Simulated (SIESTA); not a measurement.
The system is HgTe.

```
Hg Te
1.0
     4.66293    0.00000    0.00000
    -2.33146    4.03821    0.00000
     0.00000    0.00000   10.40800
Hg Te
3 3
Direct
  0.00000 0.31168 0.33333
  0.31168 0.00000 0.66667
  0.68832 0.68832 0.00000
  0.00000 0.48628 0.83333
  0.48628 0.00000 0.16667
  0.51372 0.51372 0.50000
```

Measurements of this composition are mostly on another form, of space group No. 216.

```yaml
Program: SIESTA 5.4.2
Task: single point
Functional: PBEsol
Potentials_or_basis: PseudoDojo 0.4 standard (PBEsol files)
Basis: DZP (energy shift 0.003 Ry; two zetas on semicore shells)
Grid_cutoff: 800 Ry
Energy_shift: 0.003 Ry
k_mesh: 7 × 7 × 3
Occupations: fermi-dirac, width 0.05 eV
Spin: no spin polarisation
```

On this cell: pressure -2.2 GPa; largest force 0.412 eV/Å; band gap on the k mesh 0.75 eV, indirect (least direct gap 0.90 eV).

The same run follows on a disturbed copy (atoms moved at random, drawn with an rms of 0.05 Å):

```
Hg Te
1.0
     4.66293    0.00000    0.00000
    -2.33146    4.03821    0.00000
     0.00000    0.00000   10.40800
Hg Te
3 3
Cartesian
  -0.7674 1.2830 3.4599
  1.4914 0.0113 6.9113
  1.5979 2.7562 0.0424
  -1.1332 1.9386 8.7177
  2.2766 0.0392 1.7603
  1.1909 2.0989 5.1616
```

**Question.** What does the disturbed cell give?

**Answer.** The energy moves by +1.3 meV/atom; pressure -2.3 GPa; largest force 0.795 eV/Å; band gap on the k mesh 0.68 eV, indirect (least direct gap 0.83 eV).

Forces on the atoms (eV/Å):
```
Hg   0.233  0.322  0.308
Hg   0.132 -0.212  0.228
Hg  -0.098 -0.103 -0.034
Te   0.240 -0.047 -0.304
Te  -0.681 -0.246 -0.329
Te   0.174  0.288  0.136
```

Stress tensor (GPa, compression positive):
```
-2.14  0.22  0.37
 0.22 -2.82  0.76
 0.37  0.76 -1.99
```

Caveats: short orbitals over semicore shells can move pressures by several GPa; the valence orbitals were made in a potential fitted to the semicore shell under them, which widens gaps by tenths of an eV or more; spin-orbit coupling is left out, which moves the levels of the heavy elements; an odd mesh through Γ misses points on the zone boundary, where band edges often lie; the basis of atomic orbitals isn't converged, which shifts pressures, moduli and gaps.

Timing: of two timed runs behind this (PBEsol single point; inputs of 6 atoms), the shorter took 77 s of wall time and the longer 79 s, on one thread of Arm Neoverse V1. Launch command of the longer: `siesta < HgTe.fdf > HgTe.out 2>&1`. The hosts were shared with other jobs, which can slow a run.
